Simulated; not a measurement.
**Run times of several calculations on TiO2 with phosphorus replacing O**

TiO2 with phosphorus replacing O, cell charge -1. Cell: 36 atoms, space group Pmm2, a = 6.494 Å, b = 6.494 Å, c = 8.872 Å, α = 90.00°, β = 90.00°, γ = 90.00°.

All runs are DFT with the program on 1 thread of Arm Neoverse V1 (aarch64; 8 cores open to the job, memory cap 3.0 GiB, no GPU), a shared host.

(1) Rank the runs by wall time, shortest first.
A. single point, PBE, 420 eV, 3×3×2 k-points, smearing 0.01 eV
B. single point at relaxed positions, r2SCAN, 500 eV, 3×3×2 k-points, smearing 0.01 eV
C. relaxation of the ions, PBE, 420 eV, 3×3×2 k-points, smearing 0.01 eV

Answers

(1) A (2.1 min, 0.91 GiB), B (3.9 min, 1.5 GiB), C (9.1 min, 1.1 GiB).
